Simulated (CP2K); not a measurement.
NbC (Niobocarbide):

```
CELL_PARAMETERS angstrom
3.16013 0.00000 0.00000
1.58007 2.73675 0.00000
1.58007 0.91225 2.58024
ATOMIC_POSITIONS crystal
Nb 0.00000 0.00000 0.00000
C 0.50000 0.50000 0.50000
```

Base run:

| Quantity | Value |
| --- | --- |
| Program | CP2K 2026.2 |
| Functional | WC |
| Potentials or basis | POTENTIAL_UZH Nb GTH-PBE-q13, C GTH-PBE-q4; TZVP-MOLOPT-PBE-GTH basis |
| Density cutoff | 9184 eV |
| k mesh | 10 × 10 × 10 |
| Occupations | fermi-dirac, width 0.05 eV |
| Spin | no spin polarisation |

Its results: band gap on the k mesh none (metal or under the smearing width); pressure 1.0 GPa.

**Question.** The run is repeated on the same cell with these changes: functional from WC to SCAN. What comes out?

**Answer.** Band gap on the k mesh none (metal or under the smearing width); pressure 3.7 GPa.

Caveats: the potentials were made for another functional, which shifts forces and pressure; the basis of atomic orbitals isn't converged, which shifts pressures, moduli and gaps.

Of two timed runs behind this (inputs of 2 atoms), the shorter took 69 s of wall time and the longer 2.6 min, on one thread of Arm Neoverse V2. Launch command: `OMP_NUM_THREADS=1 cp2k.psmp -i nbc_charges.inp -o nbc_charges.out`. The hosts were shared, so the times are rough.
